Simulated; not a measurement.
# Step by step: GeI₂, 30 steps of 2.0 fs from 1200 K

Computed with DFT, LDA, all-electron LAPW, scalar-relativistic.

Command: `dft run input.yaml --threads 2 --pin off --max-ram 6144MiB --backend cpu --events-out ev --progress --plain --runs-dir out` The run took 14 min on 2 threads of Arm Neoverse V1, on a shared host, peak memory 0.49 GiB.

```yaml
crystal:
  lattice:
    - [4.13, 0.0, 0.0]
    - [-2.065, 3.5766849176, 0.0]
    - [0.0, 0.0, 6.79]
  atoms:
    - { symbol: Ge, position: [0.0, 0.0, 0.0] }
    - { symbol: I, position: [0.3333333333, 0.6666666667, 0.25] }
    - { symbol: I, position: [0.6666666667, 0.3333333333, 0.75] }
kpoints:
  mp_grid: { grid: [5, 5, 3] }
scf:
  occupations: { method: fermi_dirac, width: 0.08 }
hamiltonian:
  xc: lda
  pseudopotentials: { kind: all_electron, lapw: { basis_error: 0.001 } }
output:
  forces: true
  stress: true
md:
  timestep: 2.0
  n_steps: 30
  ensemble: nve
  temperature: 1200
  initial_velocities: maxwell_boltzmann
  seed: 1618
```

No spin–orbit coupling, which matters for the heavy atoms here.

The geometry is COD entry 9009105, unchecked; take it as a test cell. Its inner coordinates are ideal values, not refined ones.

Each frame lists Cartesian positions (Å) and forces (eV/Å). Free energies count from the first step, -444008.1195 eV.

Step 0 (t = 0.0 fs): E = 0.0 meV, T = 1200 K, conserved energy 0.0 meV

```
Ge    0.0000    0.0000    0.0000     0.000   0.000   0.000
I     0.0000    2.3845    1.6975     0.000   0.000   0.236
I     2.0650    1.1922    5.0925     0.000   0.000  -0.236
```

Step 1 (t = 2.0 fs): E = -0.8 meV, T = 1203 K, conserved energy 0.0 meV

```
Ge   -0.0127    0.0000   -0.0009     0.029   0.000   0.009
I    -0.0015    2.3860    1.7002     0.006  -0.006   0.220
I     2.0738    1.1906    5.0903    -0.035   0.007  -0.229
```

Step 2 (t = 4.0 fs): E = -0.8 meV, T = 1203 K, conserved energy 0.0 meV

```
Ge   -0.0254    0.0001   -0.0018     0.057  -0.002   0.019
I    -0.0030    2.3876    1.7029     0.013  -0.013   0.203
I     2.0825    1.1890    5.0881    -0.070   0.015  -0.223
```

Step 3 (t = 6.0 fs): E = 0.0 meV, T = 1200 K, conserved energy 0.0 meV

```
Ge   -0.0381    0.0001   -0.0026     0.086  -0.003   0.031
I    -0.0045    2.3892    1.7057     0.019  -0.020   0.187
I     2.0913    1.1874    5.0858    -0.104   0.023  -0.218
```

Step 4 (t = 8.0 fs): E = +1.4 meV, T = 1195 K, conserved energy 0.0 meV

```
Ge   -0.0507    0.0001   -0.0035     0.114  -0.006   0.044
I    -0.0060    2.3908    1.7085     0.025  -0.027   0.171
I     2.1000    1.1858    5.0835    -0.139   0.033  -0.215
```

Step 5 (t = 10.0 fs): E = +3.6 meV, T = 1186 K, conserved energy 0.0 meV

```
Ge   -0.0633    0.0002   -0.0043     0.143  -0.009   0.059
I    -0.0075    2.3923    1.7114     0.031  -0.035   0.155
I     2.1087    1.1843    5.0811    -0.174   0.043  -0.214
```

Step 6 (t = 12.0 fs): E = +6.4 meV, T = 1175 K, conserved energy 0.0 meV

```
Ge   -0.0758    0.0002   -0.0051     0.171  -0.013   0.074
I    -0.0089    2.3939    1.7144     0.037  -0.042   0.140
I     2.1173    1.1827    5.0786    -0.208   0.055  -0.214
```

Step 7 (t = 14.0 fs): E = +10.1 meV, T = 1161 K, conserved energy 0.0 meV

```
Ge   -0.0882    0.0002   -0.0059     0.200  -0.017   0.091
I    -0.0104    2.3954    1.7173     0.042  -0.050   0.124
I     2.1258    1.1812    5.0760    -0.242   0.067  -0.216
```

Step 8 (t = 16.0 fs): E = +14.3 meV, T = 1145 K, conserved energy 0.0 meV

```
Ge   -0.1004    0.0002   -0.0066     0.229  -0.022   0.109
I    -0.0118    2.3969    1.7204     0.047  -0.057   0.110
I     2.1343    1.1796    5.0734    -0.276   0.079  -0.218
```

Step 9 (t = 18.0 fs): E = +19.2 meV, T = 1126 K, conserved energy 0.0 meV

```
Ge   -0.1126    0.0002   -0.0072     0.258  -0.027   0.127
I    -0.0133    2.3985    1.7234     0.052  -0.065   0.095
I     2.1427    1.1781    5.0707    -0.310   0.092  -0.222
```

Step 10 (t = 20.0 fs): E = +24.7 meV, T = 1105 K, conserved energy 0.0 meV

```
Ge   -0.1246    0.0002   -0.0078     0.288  -0.033   0.147
I    -0.0147    2.3999    1.7265     0.056  -0.073   0.081
I     2.1510    1.1766    5.0680    -0.343   0.106  -0.227
```

Step 11 (t = 22.0 fs): E = +30.8 meV, T = 1081 K, conserved energy 0.0 meV

```
Ge   -0.1365    0.0001   -0.0083     0.317  -0.040   0.166
I    -0.0161    2.4014    1.7296     0.059  -0.080   0.067
I     2.1592    1.1752    5.0652    -0.376   0.120  -0.233
```

Step 12 (t = 24.0 fs): E = +37.5 meV, T = 1055 K, conserved energy 0.0 meV

```
Ge   -0.1482    0.0001   -0.0088     0.347  -0.047   0.186
I    -0.0175    2.4028    1.7327     0.062  -0.088   0.054
I     2.1673    1.1738    5.0623    -0.409   0.135  -0.240
```

Step 13 (t = 26.0 fs): E = +44.5 meV, T = 1028 K, conserved energy 0.0 meV

```
Ge   -0.1598    0.0000   -0.0091     0.376  -0.054   0.206
I    -0.0188    2.4043    1.7359     0.064  -0.096   0.041
I     2.1753    1.1724    5.0593    -0.440   0.150  -0.247
```

Step 14 (t = 28.0 fs): E = +52.2 meV, T = 998 K, conserved energy 0.0 meV

```
Ge   -0.1711   -0.0001   -0.0093     0.406  -0.061   0.226
I    -0.0202    2.4056    1.7390     0.065  -0.103   0.029
I     2.1831    1.1711    5.0563    -0.471   0.165  -0.255
```

Step 15 (t = 30.0 fs): E = +60.2 meV, T = 967 K, conserved energy 0.0 meV

```
Ge   -0.1822   -0.0003   -0.0094     0.436  -0.069   0.246
I    -0.0215    2.4070    1.7422     0.066  -0.111   0.018
I     2.1908    1.1698    5.0532    -0.502   0.180  -0.263
```

Step 16 (t = 32.0 fs): E = +68.5 meV, T = 935 K, conserved energy 0.0 meV

```
Ge   -0.1931   -0.0004   -0.0093     0.465  -0.077   0.264
I    -0.0228    2.4083    1.7454     0.065  -0.118   0.007
I     2.1983    1.1686    5.0500    -0.531   0.195  -0.271
```

Step 17 (t = 34.0 fs): E = +77.1 meV, T = 902 K, conserved energy 0.0 meV

```
Ge   -0.2037   -0.0007   -0.0092     0.495  -0.084   0.283
I    -0.0241    2.4096    1.7486     0.064  -0.126  -0.004
I     2.2057    1.1675    5.0467    -0.559   0.210  -0.279
```

Step 18 (t = 36.0 fs): E = +85.9 meV, T = 868 K, conserved energy 0.0 meV

```
Ge   -0.2141   -0.0009   -0.0088     0.523  -0.092   0.300
I    -0.0254    2.4108    1.7517     0.063  -0.133  -0.013
I     2.2129    1.1664    5.0433    -0.586   0.225  -0.286
```

Step 19 (t = 38.0 fs): E = +94.9 meV, T = 833 K, conserved energy 0.0 meV

```
Ge   -0.2242   -0.0013   -0.0083     0.551  -0.100   0.315
I    -0.0266    2.4120    1.7549     0.060  -0.140  -0.022
I     2.2199    1.1654    5.0399    -0.611   0.239  -0.293
```

Step 20 (t = 40.0 fs): E = +104.0 meV, T = 798 K, conserved energy 0.0 meV

```
Ge   -0.2340   -0.0016   -0.0077     0.578  -0.107   0.329
I    -0.0278    2.4132    1.7581     0.057  -0.146  -0.030
I     2.2267    1.1644    5.0363    -0.635   0.253  -0.299
```

Step 21 (t = 42.0 fs): E = +113.0 meV, T = 763 K, conserved energy 0.0 meV

```
Ge   -0.2435   -0.0020   -0.0069     0.604  -0.113   0.342
I    -0.0291    2.4143    1.7612     0.053  -0.153  -0.038
I     2.2334    1.1635    5.0327    -0.658   0.267  -0.304
```

Step 22 (t = 44.0 fs): E = +122.0 meV, T = 728 K, conserved energy +0.1 meV

```
Ge   -0.2526   -0.0025   -0.0058     0.629  -0.120   0.352
I    -0.0302    2.4154    1.7644     0.049  -0.160  -0.045
I     2.2398    1.1627    5.0290    -0.678   0.279  -0.307
```

Step 23 (t = 46.0 fs): E = +130.9 meV, T = 694 K, conserved energy +0.1 meV

```
Ge   -0.2615   -0.0031   -0.0046     0.653  -0.125   0.360
I    -0.0314    2.4164    1.7675     0.044  -0.166  -0.051
I     2.2461    1.1620    5.0252    -0.697   0.291  -0.309
```

Step 24 (t = 48.0 fs): E = +139.5 meV, T = 661 K, conserved energy +0.1 meV

```
Ge   -0.2699   -0.0037   -0.0033     0.675  -0.130   0.365
I    -0.0326    2.4174    1.7706     0.038  -0.172  -0.056
I     2.2521    1.1614    5.0213    -0.713   0.302  -0.309
```

Step 25 (t = 50.0 fs): E = +148.0 meV, T = 628 K, conserved energy +0.1 meV

```
Ge   -0.2781   -0.0044   -0.0017     0.696  -0.134   0.368
I    -0.0337    2.4183    1.7737     0.032  -0.178  -0.061
I     2.2579    1.1609    5.0172    -0.728   0.312  -0.307
```

Step 26 (t = 52.0 fs): E = +156.0 meV, T = 597 K, conserved energy +0.1 meV

```
Ge   -0.2858   -0.0051    0.0001     0.714  -0.137   0.368
I    -0.0349    2.4192    1.7768     0.025  -0.184  -0.066
I     2.2635    1.1604    5.0132    -0.740   0.320  -0.302
```

Step 27 (t = 54.0 fs): E = +163.8 meV, T = 567 K, conserved energy +0.1 meV

```
Ge   -0.2932   -0.0060    0.0021     0.731  -0.139   0.365
I    -0.0360    2.4200    1.7798     0.019  -0.189  -0.069
I     2.2688    1.1601    5.0090    -0.750   0.328  -0.296
```

Step 28 (t = 56.0 fs): E = +171.1 meV, T = 539 K, conserved energy +0.1 meV

```
Ge   -0.3002   -0.0069    0.0043     0.746  -0.139   0.359
I    -0.0372    2.4207    1.7829     0.012  -0.194  -0.072
I     2.2740    1.1599    5.0047    -0.758   0.334  -0.286
```

Step 29 (t = 58.0 fs): E = +178.0 meV, T = 512 K, conserved energy +0.1 meV

```
Ge   -0.3068   -0.0078    0.0066     0.759  -0.139   0.349
I    -0.0383    2.4214    1.7859     0.004  -0.199  -0.075
I     2.2789    1.1597    5.0003    -0.763   0.339  -0.275
```

Step 30 (t = 60.0 fs): E = +184.5 meV, T = 487 K, conserved energy +0.1 meV

```
Ge   -0.3130   -0.0089    0.0092     0.769  -0.138   0.337
I    -0.0394    2.4221    1.7889    -0.003  -0.204  -0.077
I     2.2835    1.1597    4.9959    -0.766   0.342  -0.260
```

**Question.** What is the mean temperature over the last 16 frames?

**Answer.** 717 K; so short a run of so small a cell isn't equilibrated.
